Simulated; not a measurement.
# Relativistic treatment of CsH

```
CELL_PARAMETERS angstrom
0.00000 3.18800 3.18800
3.18800 0.00000 3.18800
3.18800 3.18800 0.00000
ATOMIC_POSITIONS crystal
Cs 0.00000 0.00000 0.00000
H 0.50000 0.50000 0.50000
```

Atoms are numbered in the order listed.

The conventional cell has a = 6.376 Å, b = 6.376 Å, c = 6.376 Å, α = 90.00°, β = 90.00°, γ = 90.00°. Cs (atom 1) is surrounded by 6 H at 3.19 Å. H (atom 2) has 6 Cs at 3.19 Å as nearest neighbours.

The cell is COD entry 9008622, as deposited and not checked against the literature; nothing was relaxed.

One fixed cell is solved with PBE by frozen-core PAW under different relativistic treatments. Pressure is positive in compression.

Settings: a Γ-centred 8×8×8 k mesh, Fermi–Dirac smearing of 0.03 eV, cutoff 420 eV, no spin polarisation.

```json
{"setting": "scalar-relativistic", "P (GPa)": "0.26", "gap over the k mesh and a high-symmetry path (eV)": "2.33", "lowest level at Γ above −25 eV, from the valence-band top or, without a gap, the Fermi level (eV)": "-21.41"}
{"setting": "with spin–orbit coupling", "P (GPa)": "0.26", "gap over the k mesh and a high-symmetry path (eV)": "2.33", "lowest level at Γ above −25 eV, from the valence-band top or, without a gap, the Fermi level (eV)": "-21.38"}
```

Cost: of two timed runs behind this (inputs of 2 atoms), the shorter took 7.1 s of wall time and the longer 11 s, on one thread of Arm Neoverse V1 (where recorded). Launch command: `dft run input.yaml --threads 1 --pin off --max-ram 2048MiB --backend cpu --events-out ev --progress --plain --runs-dir out`. Some hosts were shared, so the times are rough. The program was a development build.
